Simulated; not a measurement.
# InGaN₂: stationary points along a deformation path

These are results of DFT r2SCAN, scalar-relativistic, plane waves, PAW, not measurements. Cutoff 500 eV, Γ-centred 12×12×6 k-points, Gaussian smearing of 0.05 eV. No spin polarisation. Energies are free energies at this smearing, counted from the undisturbed cell; pressure is positive in compression.

The starting cell (relaxed at this level; it needn't be the usual structure):

```
CELL_PARAMETERS angstrom
3.35937 0.00000 0.00000
-1.67969 2.90930 0.00000
0.00000 0.00000 5.50489
ATOMIC_POSITIONS crystal
In 0.00000 0.00000 0.99764
Ga 0.66667 0.33333 0.49549
N 0.66667 0.33333 0.14619
N 0.00000 0.00000 0.60229
```

At fixed volume and fractional coordinates, lengths along (0.000, 0.000, 1.000) are scaled against those across it; ρ is that ratio over its starting value. V = 13.450 Å³/atom. Δσ is the stress along the axis less the mean stress across it (compression positive).

| ρ | ΔE (meV/atom) | Δσ (GPa) | space group |
| --- | --- | --- | --- |
| 0.800 | 511.4 | 88.15 | P3m1 |
| 0.850 | 260.0 | 60.49 | P3m1 |
| 0.920 | 64.6 | 28.54 | P3m1 |
| 0.960 | 15.0 | 13.34 | P3m1 |
| 1.000 | 0.0 | -0.01 | P3m1 |
| 1.050 | 20.1 | -14.47 | P3m1 |
| 1.100 | 74.2 | -26.86 | P3m1 |
| 1.200 | 254.7 | -46.60 | P3m1 |
| 1.300 | 497.0 | -60.86 | P3m1 |

Q: How does the stress give the slope of the energy, and where is the energy stationary?

A: Along the path d ln(length) is 2/3 d ln ρ on the axis and −1/3 d ln ρ across it, so dE/d ln ρ = −(2/3) V Δσ: the energy falls with ρ where Δσ is positive. Δσ vanishes or changes sign at ρ = 1.000 (P3m1), a minimum at 0.0 meV/atom. Pairs of stationary points between two samples would go unseen, and could change a minimum read from distant neighbours into a maximum.

Q: Integrate that slope from ρ = 1 to 0.850 by the trapezoid rule.

A: With V/N in Å³ and 1 eV/Å³ = 160.2 GPa the slopes at ρ = 1.000, 0.960, 0.920, 0.850 are 1, -746, -1598, -3385 meV/atom per unit of ln ρ. The steps add 15.2 + 49.9 + 197.2 = 262.3 meV/atom, against 260.0 from the energies; the trapezoid rule misses the curvature of the slope within each step.

Forces appear on the atoms along this scan, and letting them relax would lower the energy and soften the response. The gap closes along the scan, which can put kinks into the curve.

Cost: 9 runs of about 3.1 core-minutes in all, on AMD EPYC 7R43 (Zen 3) (shared hosts).